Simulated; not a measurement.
Crystal: CuO.

```
Cu O
1.0
     2.34465   -1.71340    0.00000
     2.34465    1.71340    0.00000
    -0.86055    0.00000    5.05944
Cu O
2 2
Direct
  0.00320 0.49680 0.00000
  0.49680 0.00320 0.50000
  0.57140 0.40560 0.25370
  0.40560 0.57140 0.75370
```

Base run:

* Program: an electronic-structure code
* Functional: PBE
* Potentials or basis: built-in PAW
* Cutoff: 420 eV (not typed: the program's choice for these potentials)
* k mesh: 10 × 10 × 5
* Occupations: fermi-dirac, width 0.05 eV
* Spin: no spin polarisation
* Hubbard terms: Cu d U = 5.3 eV

Its results: band gap on the k mesh none (metal or under the smearing width); pressure 8.3 GPa; largest force 0.838 eV/Å.

Question: The run is repeated on the same cell with these changes: cutoff from 420 eV (not typed: the program's choice for these potentials) to 350 eV; hubbard terms from Cu d U = 5.3 eV to none; hubbard projectors from ortho-atomic (the default) to none. What comes out?

Answer: Band gap on the k mesh none (metal or under the smearing width); pressure 5.4 GPa; largest force 0.760 eV/Å.

Caveats: the run has no spin polarisation; U without spin polarisation on a metal has little footing (some runs); the pressure holds a Pulay correction of +7.8 GPa for the finite cutoff (some runs); semilocal functionals often make such compounds metallic where correlation or magnetic order opens a gap, which also shifts bond lengths (some runs); the cutoff lies under the one recommended for these potentials (some runs).

Wall times with 4 atoms in the input: PBE single point, 5.9 s on 2 threads of Arm Neoverse V1; PBE+U band structure, 15 s on 2 threads of Arm Neoverse V2. Launch command: `dft run input.yaml --threads 2 --pin off --max-ram 5632MiB --backend cpu --events-out ev --progress --plain --runs-dir out`. Each time covers all that its run computed. The hosts were shared, so the times are rough. The program was a development build.
